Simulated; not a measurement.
# ZrN (Fm-3m): a series of runs, part 2 of 2

The steps go on from the part before.

### Step 3. Density of states, LDA (volume scaled by 0.96)

Input file input.yaml:

```yaml
crystal:
  lattice:
    - [0.0, 2.2689151084, 2.2689151084]
    - [2.2689151084, 0.0, 2.2689151084]
    - [2.2689151084, 2.2689151084, 0.0]
  atoms:
    - { symbol: Zr, position: [0.5, 0.5, 0.5] }
    - { symbol: "N", position: [0.0, 0.0, 0.0] }
hamiltonian:
  xc: lda
  pseudopotentials: { kind: paw, core: small }
kpoints:
  mp_grid: { grid: [10, 10, 10] }
scf:
  occupations: { method: fermi_dirac, width: 0.05 }
  n_extra_bands: 6
output:
  forces: true
  stress: true
  eigenvalues: true
  dos: { projected: false, de: 0.05, nscf_kmesh: { grid: [15, 15, 15] } }
```

Potentials or basis: built-in PAW.

Started as:

```bash
$ dft run input.yaml --threads 1 --pin off --max-ram 2560MiB --backend cpu --events-out ev --progress --plain --runs-dir out
```

What it wrote:

```text
Warning: of Zr the run reads no dataset of the core that `hamiltonian.pseudopotentials.core` asks for: this build lists none beside the file that it uses, or the input names that file
Warning: RAYON_NUM_THREADS=1 ignored (pool sized by the plan → 1); use --threads N
scf.n_extra_bands = 6 over 9 filled bands (N_el = 17.0): the run solves 15 bands
Engine: dft, aarch64-unknown-linux-gnu
Pseudopotentials: kind: paw
Pseudopotential: Zr, paw, valence charge 12, recommended cutoff 420 eV (normal), Zr.paw
Pseudopotential: N, paw, valence charge 5, recommended cutoff 420 eV (normal), N.paw
Functional definition: SPW92
  exchange = slater_x
  correlation = pw_c
Crystal: 2 atoms, lattice volume = 23.361 Å³
Basis set: ecut = 420 eV, 459 PW (Γ)
Bands: 15, of which v1, the nominal top of the filled ones, is band 9 counted from 1 (8 counted from 0)
Symmetry: 48 space group operations
Space group: Fm-3m (ITA 225), of the structure as read, at distance tolerance 2.9e-5 Å
k-points: 47 of 1000
Non-local potential: Zr, projectors of the file, l = 0: 3, l = 1: 2, l = 2: 2, l = 3: 2
Non-local potential: N, projectors of the file, l = 0: 2, l = 1: 2, l = 2: 1
PAW form: soft (Blöchl's): semilocal exchange-correlation on the pseudo side does not see the compensation charge
PAW frozen core: Zr, regenerated for the run's functional, and the local potential with it (the file was generated under x = pbe(κ = 0.804, μ = 0.2195149727645171), c = pbe(β = 0.06672455060314922))
PAW frozen core: N, regenerated for the run's functional, and the local potential with it (the file was generated under x = pbe(κ = 0.804, μ = 0.2195149727645171), c = pbe(β = 0.06672455060314922))
PAW one-centre angular grid: Zr, 590 points (default); XC on 64 Gauss nodes
PAW one-centre angular grid: N, 110 points (default); XC on 64 Gauss nodes
Initial density: superposition of atomic densities (neutral atoms: chi_scale 0, normalization atom), corrected by the library's trained network
Initial wavefunctions: pseudopotential atomic-orbital guess
Functional: x = slater, c = lda
[... 13 lines left out ...]
Harris-Foulkes:  -4455.340244 eV  (|F-HF|=2.27e-10)
Internal energy: -4455.334287 eV  (E = F + TS)
E sigma→0 (E₀):  -4455.337266 eV
Entropy (-TS):   -0.005956 eV (-2.978 meV/atom)
Fermi energy:    17.966342 eV
--- Per-component energies (eV) ---
  E_band       = -20.062259
  E_kinetic    = 469.360870
  E_local      = -610.033864  (includes V_loc(G=0)·N_el)
  E_nonlocal   = 128.764621
  E_hartree    = 182.553326
  E_xc         = -222.981526
  E_vxc        = -270.581827  (∫ρ·V_xc dr)
  E_paw        = -2966.587803  (= ΣΔE_a)
  E_vpaw       = -102.678617  (= ΣTr[D̂ρ^β])
  E_aug_tail   = 0.000113  (compensation charges beyond the density's cutoff)
  E_ewald      = -1436.860469
  E_core_change = 0.450445  (= ΣΔE_core)
  E_smearing   = -0.005956  (= −TS)
  E_closure    = -0.000000  (closes the sum)
  Σ components = -4455.340244   (vs F -4455.340244, Δ=0.00e0)
--- Forces (eV/Å), atoms counted from 1 ---
  atom   1  Zr     0.00000000     0.00000000     0.00000000
  atom   2  N     -0.00000000    -0.00000000    -0.00000000
  max |Σ_I F_I| component: 1.17e-29 eV/Å
--- Stress (GPa, compression-positive) ---
       -2.436862       0.000000      -0.000000
        0.000000      -2.436862      -0.000000
        0.000000       0.000000      -2.436862
  P = ⅓ Tr σ = -2.4369 GPa (-24.369 kbar)
--- Band table (eV; the first three rows and the last of 47) ---
  k-point 0: bands = ["-31.3906", "-9.0239", "-9.0239", "-9.0239", "1.7415", "15.2549", "15.2549", "15.2549", "17.5009", "17.5009", "17.5009", "19.5737", "19.5737", "21.1874", "27.1518"]
  k-point 1: bands = ["-31.3751", "-9.1652", "-9.0340", "-9.0340", "1.9633", "14.4514", "14.6895", "14.6895", "17.7808", "17.8053", "17.8053", "20.3161", "20.3161", "21.7455", "27.8454"]
  k-point 2: bands = ["-31.3341", "-9.5165", "-9.0602", "-9.0602", "2.5421", "12.9680", "13.6919", "13.6919", "18.2630", "18.5514", "18.5514", "21.9366", "21.9366", "22.9494", "29.4887"]
  k-point 46: bands = ["-31.1711", "-9.8556", "-9.6573", "-9.4947", "2.8713", "12.5782", "13.2075", "13.2278", "17.9312", "20.0588", "22.7220", "22.8329", "24.0602", "29.2728", "29.3819"]
```

dos.tsv:

```text
# E-E_F[eV]	g_bin_mean(E)[states/eV]	N(E)
# format = dft-dos/2
# fermi_ev = 17.941981
# fermi_mp_grid = 15 15 15
# fermi_mp_shift = 0 0 0
# nscf_kmesh_grid = 15 15 15
# nscf_kmesh_shift = 0 0 0
# tetrahedron_fermi_ev = 17.967406
# g_bin_mean(E): the states in a bin one row spacing wide, centred on E, divided by that spacing. States that the method places at a single energy (under output.dos.method: tetrahedron, those of a tetrahedron whose four corners have one energy) are counted whole in the row whose bin holds that energy (on the edge of two bins, in the lower row). The sum of g_bin_mean over a run of rows, times the row spacing, is the number of states from half a spacing under the first of them to half a spacing over the last (a plain sum, not the trapezoid rule).
-49.832592	0.000000e0	0.000000e0
-49.782592	0.000000e0	0.000000e0
-49.732592	0.000000e0	0.000000e0
-49.682592	0.000000e0	0.000000e0
-49.632592	0.000000e0	0.000000e0
-49.582592	0.000000e0	0.000000e0
[... 1286 lines left out ...]
14.767408	0.000000e0	3.000000e1
14.817408	0.000000e0	3.000000e1
```

Wall time 2.4 s (1 thread of Arm Neoverse V1, shared host); peak memory 0.27 GiB.

What came out:

- Free energy: -4455.3402 eV
- Pressure: -2.4 GPa
- Band gap on the k mesh: none (metal or under the smearing width)
- Density of states at the Fermi level: 0.65 states/eV per cell

States per cell in windows of 1 eV (zero at the Fermi level; states under -8 eV left out):
| from (eV) | total |
| --- | --- |
| -8.0 | 0.20 |
| -7.0 | 1.00 |
| -6.0 | 1.87 |
| -5.0 | 2.33 |
| -4.0 | 0.58 |
| -3.0 | 0.14 |
| -2.0 | 0.30 |
| -1.0 | 0.52 |
| 0.0 | 0.74 |
| 1.0 | 0.83 |
| 2.0 | 1.30 |
| 3.0 | 2.00 |
| 4.0 | 1.56 |
| 5.0 | 1.40 |
| 6.0 | 0.93 |
| 7.0 | 0.78 |

Caveat: the pressure holds a Pulay correction of +0.5 GPa for the finite cutoff; the PAW data sets come from PBE, with cores solved anew for the run's functional, which leaves a small shift of forces and pressure.

### Step 4. Projected density of states, r2SCAN+rVV10, spin-orbit coupling, no magnetisation (volume scaled by 1.08)

Input file input.yaml:

```yaml
crystal:
  lattice: { a: 4.71953361, b: 4.71953361, c: 4.71953361, alpha: 90.0, beta: 90.0, gamma: 90.0 }
  space_group: 225
  reduce_to_primitive: true
  atoms:
    - { symbol: Zr, wyckoff: "4b", position: [0.5, 0.0, 0.0] }
    - { symbol: "N", wyckoff: "4a", position: [0.0, 0.0, 0.0] }
hamiltonian:
  xc: r2scan
  pseudopotentials: { kind: nc_fr }
  dispersion: rvv10
magnetization:
  noncollinear: true
  spin_orbit: true
kpoints:
  mp_grid: { grid: [10, 10, 10] }
scf:
  occupations: { method: fermi_dirac, width: 0.025 }
  n_extra_bands: 6
output:
  forces: true
  stress: true
  eigenvalues: true
  dos: { projected: true, de: 0.05, nscf_kmesh: { grid: [15, 15, 15] } }
```

Potentials or basis: PseudoDojo standard (PBE files).

Started as:

```bash
$ dft run input.yaml --threads 1 --pin off --max-ram 2560MiB --backend cpu --events-out ev --progress --plain --runs-dir out
```

Wall time 2.5 min (1 thread of Arm Neoverse V1, shared host); peak memory 0.69 GiB.

The run converged. Its results:

| Property | Result |
| --- | --- |
| Free energy | -1679.5792 eV |
| Band gap on the k mesh | none (metal or under the smearing width) |
| Density of states at the Fermi level | 0.73 states/eV per cell |

Levels at points of the mesh, in eV from the Fermi level:
```csv
k point,band 16,band 17,band 18,band 19,band 20,band 21
"(0.00, 0.00, 0.00)",-2.85,-0.42,-0.42,-0.42,-0.42,-0.35
"(0.00, 0.00, -0.50)",-5.69,2.69,2.69,2.71,2.71,2.79
"(0.00, -0.50, -0.50)",-3.42,-3.22,-3.22,3.01,3.01,3.89
```

States per cell in windows of 1 eV (zero at the Fermi level; states under -8 eV left out):
```tsv
from (eV)	total	Zr 4d j=2.5	N 2p j=1.5	Zr 4d j=1.5	N 2p j=0.5	Zr 5s j=0.5	N 2s j=0.5
-8.0	0.15	0.03	0.05	0.02	0.02	0.02	0.00
-7.0	1.06	0.17	0.42	0.12	0.20	0.12	0.01
-6.0	2.18	0.37	1.00	0.25	0.44	0.05	0.02
-5.0	2.08	0.35	0.89	0.24	0.53	0.01	0.01
-4.0	0.52	0.06	0.28	0.04	0.13	0.00	0.00
-3.0	0.10	0.04	0.02	0.03	0.01	0.00	0.00
-2.0	0.29	0.13	0.04	0.09	0.02	0.00	0.00
-1.0	0.56	0.26	0.06	0.19	0.03	0.00	0.00
0.0	0.85	0.39	0.09	0.28	0.04	0.01	0.01
1.0	1.00	0.48	0.09	0.35	0.04	0.01	0.01
2.0	1.95	0.97	0.16	0.69	0.07	0.02	0.02
3.0	1.67	0.80	0.09	0.66	0.04	0.02	0.04
4.0	0.48	0.23	0.04	0.10	0.02	0.02	0.06
5.0	0.12	0.03	0.01	0.02	0.01	0.01	0.01
6.0	0.00	0.00	0.00	0.00	0.00	0.00	0.00
7.0	0.00	0.00	0.00	0.00	0.00	0.00	0.00
```

Caveat: the rVV10 pressure on norm-conserving files is uncertain; the potentials were made for another functional, which shifts forces and pressure; pairwise dispersion overbinds metals, which lowers pressure and volume.
